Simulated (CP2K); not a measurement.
Runs of CP2K 2026.2 on TaN. The typed cell holds 6 atoms: a = 5.510 Å, b = 5.001 Å, c = 2.911 Å, α = 75.35°, β = 103.18°, γ = 120.39°. 

```tsv
task	level	points a segment of the path (NPOINTS)	bands added on the path	cutoff of the non-local correlation (Ry)	gap on the mesh (eV)	pressure (GPa)	largest force (eV/Å)
band structure	PBEsol	8	6	-	none	(b)	3.83
band structure	LDA	8	6	-	none	22.0	3.84
single point	BLYP	-	-	-	none	42.5	-
single point	optB88-vdW	-	-	300	none	33.1	3.91
single point	AM05	-	-	-	none	(a)	3.81
```

Alike in all rows: potentials or basis POTENTIAL_UZH Ta GTH-PBE-q13, N GTH-PBE-q5; DZVP-MOLOPT-PBE-GTH basis; no spin polarisation; cell as given; k mesh 6 × 6 × 9; smearing fermi-dirac 0.05 eV.

Q: Estimate the missing entries.

A: (a) 24.1; (b) 25.1.

Caveats: the potentials were made for another functional, which shifts forces and pressure; the basis of atomic orbitals isn't converged, which shifts pressures, moduli and gaps; spin-orbit coupling is left out, which moves the levels of the heavy elements (some runs); the pressure on the cell as given is tens of GPa (some runs); the forces don't sum to zero, a sign of grid noise (some runs).

A k mesh can miss the band edges, and the runs leave out spin-orbit coupling on Ta.

A gap of «none» marks a metal or a gap under the smearing width.

Runs at the PBE level aren't shown here.

Wall-clock times with 6 atoms in the input: LDA band structure, 2.4 min; PBEsol band structure, 2.5 min; AM05 single point, 2.8 min; optB88-vdW single point, 2.8 min; BLYP single point, 2.9 min. They ran on one thread of Arm Neoverse V2. Launch command of the longest: `OMP_NUM_THREADS=1 cp2k.psmp -i tan_scf.inp -o tan_scf.out`. This isn't a like-for-like benchmark. The hosts were shared with other jobs.
